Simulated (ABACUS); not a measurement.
Set up this calculation in ABACUS 3.10.1, as the native input.

* Task: single point
* Functional: PBE
* Potentials or basis: PseudoDojo NC SR 0.4.1 PBE standard
* Cutoff: 1143 eV
* Density cutoff: 4572 eV
* Basis: plane waves
* k mesh: 9 × 9 × 8
* Occupations: fermi-dirac, width 0.05 eV
* Spin: no spin polarisation
* Radial cutoff of the potentials (pseudo_rcut): 10 bohr
* SCF threshold on the density: 1e-08
* Max SCF steps: 100
* Eigensolver: dav
* Mixing: broyden
* Mixing share: 0.7
* Symmetry key: 1

The system is TiS.

```
Ti S
1.0
     3.26717    0.00000    0.00000
    -1.63359    2.82945    0.00000
     0.00000    0.00000    3.21706
Ti S
1 1
Direct
  0.66469 0.32228 0.99974
  0.99691 0.99249 0.49199
```

The cell comes from a database or a generator and needn't be the stable form of this composition.

The cell isn't the ideal one: atoms moved at random, drawn with an rms of 0.05 Å.

One way to write it, as run:

INPUT

```
INPUT_PARAMETERS
suffix              TiS
calculation         scf
basis_type          pw
pseudo_dir          ./
symmetry            1
dft_functional      pbe
ecutwfc             84
pseudo_rcut         10
nspin               1
nbands              13
ks_solver           dav
smearing_method     fd
smearing_sigma      0.00367493
scf_thr             1e-08
scf_nmax            100
mixing_type         broyden
mixing_beta         0.7
cal_force           1
cal_stress          1
kpar                4
```

STRU

```
ATOMIC_SPECIES
Ti 47.8670 Ti.upf
S 32.0600 S.upf

LATTICE_CONSTANT
1.8897261246

LATTICE_VECTORS
3.2671707815 0.0000000000 0.0000000000
-1.6335853908 2.8294528953 0.0000000000
0.0000000000 0.0000000000 3.2170621100

ATOMIC_POSITIONS
Direct

Ti
0.0
1
0.6646890000 0.3222850000 -0.0002640000 1 1 1

S
0.0
1
-0.0030870000 -0.0075120000 0.4919900000 1 1 1
```

KPT

```
K_POINTS
0
Gamma
9 9 8 0 0 0
```

Potentials or basis: PseudoDojo NC SR 0.4.1 PBE standard, plane waves.

The run is started by

```sh
$ OMP_NUM_THREADS=1 mpirun -np 4 abacus > log
```

It gave:

| Property | Result |
| --- | --- |
| Pressure | 0.2 GPa |
| Largest force | 0.221 eV/Å |
| Band gap on the k mesh | none (metal or under the smearing width) |

Wall time 36 s on 4 MPI ranks on Intel(R) Xeon(R) Platinum 8488C (Sapphire Rapids) (shared host), peak memory 0.48 GiB a rank.
